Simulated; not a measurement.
Runs of the program on Cs. It takes space group Im-3m (No. 229, cubic). The conventional cell has a = 6.257 Å, b = 6.257 Å, c = 6.257 Å, α = 90.00°, β = 90.00°, γ = 90.00°.

```csv
level,cell,target pressure (GPa),gap on the mesh (eV),pressure (GPa),relaxed volume (Å³/atom)
PBEsol,relaxed to 2 GPa,2,none,2.0,-
PBEsol,relaxed to 20 GPa,20,none,20.0,-
PBEsol+D4,relaxed,-,none,0.0,(a)
PBEsol,relaxed to 5 GPa,5,none,5.0,-
PBEsol+D3(BJ)-ATM,relaxed,-,none,0.0,99.85
PBEsol+D3(BJ),relaxed,-,none,0.0,99.58
PBEsol,relaxed to 10 GPa,10,none,10.0,-
PBEsol,relaxed,-,none,0.0,109.25
```

Alike in all rows: task relaxation of cell and atoms; potentials or basis built-in PAW; no spin polarisation; k mesh 6 × 6 × 6; cutoff (eV) 420; smearing fermi-dirac 0.05 eV.

Q: Fill in the values left out.

A: (a) 107.29.

Caveats: the plane-wave basis is chosen anew once the cell has moved, so the energies of steps on either side of that aren't comparable; the PAW data sets come from PBE, with cores solved anew for the run's functional, which leaves a small shift of forces and pressure; the volume moved by over 15 % (some runs); pairwise dispersion overbinds metals, which lowers pressure and volume (some runs).

A k mesh can miss the band edges, and the runs leave out spin-orbit coupling on Cs.

A gap of «none» marks a metal or a gap under the smearing width.

Timing: 8 timed runs behind this took 4.2 to 15 s of wall time each (median 7.4 s), on 2 threads of Arm Neoverse V1. Among them: PBEsol+D3(BJ) cell relaxation, 5.1 s; PBEsol+D4 cell relaxation, 9.1 s; PBEsol cell relaxation (5 runs), 4.2 to 15 s each. The times give a sense of scale, and aren't a controlled comparison. The hosts were shared, so the times are rough. The program was a development build.
